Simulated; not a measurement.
# Tl (Im-3m): a series of runs

One crystal, Tl, is run at these levels: r2SCAN, PBEsol+D3(BJ), SVWN5, RPBE; tasks: electric field gradients, band structure, density of states.

All numbers are computed with an electronic-structure code; they aren't measurements. Logs are shortened: lines on timing, memory, paths and dates and some standing lists are left out, and cuts for length are marked.

### Step 1. The structure

It takes space group Im-3m (No. 229, cubic). Conventional cell: a = 3.912 Å, b = 3.912 Å, c = 3.912 Å, α = 90.00°, β = 90.00°, γ = 90.00°. Tl (site symmetry m-3m) is surrounded by 8 Tl at 3.39 Å.

This isn't the form of Tl at room conditions, which is hcp.

### Step 2. Electric field gradients, r2SCAN

The input, input.yaml:

```yaml
crystal:
  lattice:
    - [-1.9559951735, 1.9559951735, 1.9559951735]
    - [1.9559951735, -1.9559951735, 1.9559951735]
    - [1.9559951735, 1.9559951735, -1.9559951735]
  atoms:
    - { symbol: Tl, position: [0.0, 0.0, 0.0] }
hamiltonian:
  xc: r2scan
  pseudopotentials: { kind: paw }
kpoints:
  mp_grid: { grid: [10, 10, 10] }
scf:
  occupations: { method: tetrahedron }
output:
  forces: true
  stress: true
  efg: {}
```

Potentials or basis: built-in PAW.

Started as:

```
dft run input.yaml --threads 1 --pin off --max-ram 2560MiB --backend cpu --events-out ev --progress --plain --runs-dir out
```

Standard output:

```text
Warning: output.forces, output.stress, relax.cell or npt_langevin: where a Kohn–Sham band that disperses or a degenerate level is filled in part under the method tetrahedron, the forces or the stress that this run publishes need not agree with its energy (scf.occupations.method in the input reference, under Limitations); prefer a smearing scheme for the forces or the stress
Warning: RAYON_NUM_THREADS=1 ignored (pool sized by the plan → 1); use --threads N
Tl: output.efg is read without spin–orbit coupling, which moves field gradients at and beside such atoms by some per cent and up to a factor of two; PAW files take it under magnetization.noncollinear and magnetization.spin_orbit
Engine: dft, aarch64-unknown-linux-gnu
Pseudopotentials: kind: paw
Pseudopotential: Tl, paw, valence charge 13, recommended cutoff 500 eV (meta_gga), Tl.paw
Functional definition: r2SCAN
  parameter k0 = 0.174
  parameter k1 = 0.065
  parameter a1 = 4.9479
  exchange = r2scan_x(k0 = k0, k1 = k1, a1 = a1)
  correlation = r2scan_c
Crystal: 1 atoms, lattice volume = 29.934 Å³
Basis set: ecut = 500 eV, 767 PW (Γ), exchange–correlation on 100×100×100 points (64 copies of the dense FFT grid, shifted against one another)
Bands: 11, of which v1, the nominal top of the filled ones, is band 7 counted from 1 (6 counted from 0)
Symmetry: 48 space group operations
Space group: Im-3m (ITA 229), of the structure as read, at distance tolerance 3.1e-5 Å
k-points: 47 of 1000
Non-local potential: Tl, projectors of the file, l = 0: 2, l = 1: 2, l = 2: 2, l = 3: 1
PAW form: soft (Blöchl's): semilocal exchange-correlation on the pseudo side does not see the compensation charge
PAW frozen core: Tl, regenerated for the run's functional (the file was generated under x = pbe(κ = 0.804, μ = 0.2195149727645171), c = pbe(β = 0.06672455060314922))
PAW one-centre angular grid: Tl, 590 points (default); XC on 160 Gauss nodes
Initial density: superposition of atomic densities (neutral atoms: chi_scale 0, normalization atom), corrected by the library's trained network
Initial wavefunctions: pseudopotential atomic-orbital guess
Functional: x = r2scan, c = r2scan; τ floored in thin density (d = 2e-4 eV/Å³)
SCF iter   1: F=—  HF=-11458.585657 eV  |F-HF|=—  |Δ(HF+E_count)|=         —  Δρ=7.65e-3  dr2=1.51e-2  dr2_τ=5.70e-3  ethr=1.77e-3  ⟨swp⟩=6.0  Hψ=3494  notcnv=0
preconditioner: auto → Kerker (q_TF=auto, 2.374 Å⁻¹)  [metal: no gap  n_scr=12 (ndim 8)  ℏωp=24.5 eV  f_vac=0.000]
SCF iter   2: F=—  HF=-11458.581812 eV  |F-HF|=—  |Δ(HF+E_count)|=   3.85e-3  Δρ=3.30e-3  dr2=3.13e-3  dr2_τ=2.12e-4  ethr=1.16e-4  ⟨swp⟩=3.0  Hψ=1376  notcnv=0  defer=11
SCF iter   3: F=—  HF=-11458.580975 eV  |F-HF|=—  |Δ(HF+E_count)|=   8.37e-4  Δρ=4.72e-4  dr2=7.09e-5  dr2_τ=4.37e-6  ethr=2.41e-5  ⟨swp⟩=2.1  Hψ=1009  notcnv=0  defer=11
SCF iter   4: F=—  HF=-11458.581066 eV  |F-HF|=—  |Δ(HF+E_count)|=   9.08e-5  Δρ=1.83e-4  dr2=1.30e-5  dr2_τ=2.30e-7  ethr=5.45e-7  ⟨swp⟩=2.6  Hψ=992  notcnv=0  defer=11
SCF iter   5: F=—  HF=-11458.581077 eV  |F-HF|=—  |Δ(HF+E_count)|=   1.10e-5  Δρ=3.49e-5  dr2=4.07e-7  dr2_τ=2.17e-8  ethr=1.00e-7  ⟨swp⟩=2.7  Hψ=995  notcnv=0  defer=11
SCF iter   6: F=-11458.581078 eV  HF=-11458.581078 eV  |F-HF|=3.86e-8  |Δ(HF+E_count)|=   7.06e-7  Δρ=9.64e-6  dr2=2.22e-8  dr2_τ=1.27e-9  ethr=7.69e-10  ⟨swp⟩=4.8  Hψ=1786  notcnv=0
SCF 1 converged in 6 iterations: F = -11458.581078 eV  dr2 = 2.22e-8
SCF converged after 6 iterations
Stability not checked: this state was not tested for a lower state beside it, because cold or Methfessel-Paxton smearing, or corrected tetrahedra, fill the levels in a way that the test cannot read (fill_not_monotonic; see scf.lower_state_search)
Free energy (F): -11458.581078 eV
Harris-Foulkes:  -11458.581078 eV  (|F-HF|=3.86e-8)
Internal energy: -11458.580625 eV  (E = F + TS)
E sigma→0 (E₀):  -11458.581078 eV
Entropy (-TS):   -0.000453 eV (-0.453 meV/atom)
Fermi energy:    9.786147 eV
--- Per-component energies (eV) ---
  E_band       = -6.738052
  E_kinetic    = 334.233711
  E_local      = -903.716258  (includes V_loc(G=0)·N_el)
  E_nonlocal   = 317.289232
  E_hartree    = 334.703820
  E_xc         = -218.543299
  E_vxc        = -156.618918  (∫ρ·V_xc dr)
  E_paw        = -10191.654797  (= ΣΔE_a)
  E_vpaw       = -279.397776  (= ΣTr[D̂ρ^β])
  E_aug_tail   = 0.000018  (compensation charges beyond the density's cutoff)
  E_vtau       = 12.067436  (kinetic-family band-sum trace: ∫τ·v_τ [+ j·A + Jᵃ·Aᵃ] dr)
  E_ewald      = -1131.932814
  E_core_change = 1.039761  (= ΣΔE_core)
  E_smearing   = -0.000453  (= −TS)
  E_closure    = -0.000000  (closes the sum)
  Σ components = -11458.581078   (vs F -11458.581078, Δ=0.00e0)
--- Forces (eV/Å), atoms counted from 1 ---
  atom   1  Tl    -0.00000000     0.00000000     0.00000000
  max |Σ_I F_I| component: 5.75e-32 eV/Å
--- Stress (GPa, compression-positive) ---
        0.141598       0.000000      -0.000000
       -0.000000       0.141598      -0.000000
       -0.000000       0.000000       0.141598
  P = ⅓ Tr σ = 0.1416 GPa (1.416 kbar)
--- PAW observables at the nuclei: V_zz in 10²¹ V/m², potentials from the cell's mean, atoms counted from 1 ---
  atom   1  Tl V_zz =    -0.000000   η = 0.0000   by run symmetry: forbidden
            electrostatic potential = -17135.678997 V   contact ρ = none
--- Band table (eV; the first three rows and the last of 47) ---
  k-point 0: bands = ["-2.4854", "-2.4854", "-2.4854", "-2.0854", "-2.0854", "-0.3976", "20.3812", "20.3812", "20.3812", "22.5922", "22.5922"]
  k-point 1: bands = ["-2.5014", "-2.4737", "-2.4264", "-2.1026", "-2.0858", "-0.1708", "18.3221", "19.6170", "19.9502", "21.8223", "22.3518"]
  k-point 2: bands = ["-2.5432", "-2.4686", "-2.2678", "-2.1351", "-2.0867", "0.5253", "14.9087", "18.1466", "18.9264", "20.9975", "21.9078"]
  k-point 46: bands = ["-2.6616", "-2.6616", "-1.8852", "-1.8852", "-1.8852", "7.7680", "11.2114", "11.2114", "11.2114", "16.5236", "16.5236"]
```

It took 3.5 s on 1 thread of Arm Neoverse V1, shared host; peak memory 0.36 GiB.

Results:

| Item | Value |
| --- | --- |
| Free energy | -11458.5811 eV |
| Pressure | 0.1 GPa |
| Band gap on the k mesh | none (metal or under the smearing width) |

Levels at points of the mesh, in eV from the Fermi level:
| k point | band 4 | band 5 | band 6 | band 7 | band 8 | band 9 |
| --- | --- | --- | --- | --- | --- | --- |
| (0.00, 0.00, 0.00) | -11.87 | -11.87 | -10.18 | 10.60 | 10.60 | 10.60 |
| (0.00, 0.00, -0.50) | -11.87 | -11.61 | -5.35 | -2.65 | 5.73 | 7.26 |
| (-0.50, -0.50, -0.50) | -11.67 | -11.67 | -2.02 | 1.43 | 1.43 | 1.43 |

Caveat: the PAW data sets come from PBE, with cores solved anew for the run's functional, which leaves a small shift of forces and pressure; with tetrahedron occupations forces and stress needn't match the slope of the energy. The run has no spin-orbit coupling, so splittings on Tl are missing.

(Continued in part 2 of 2.)
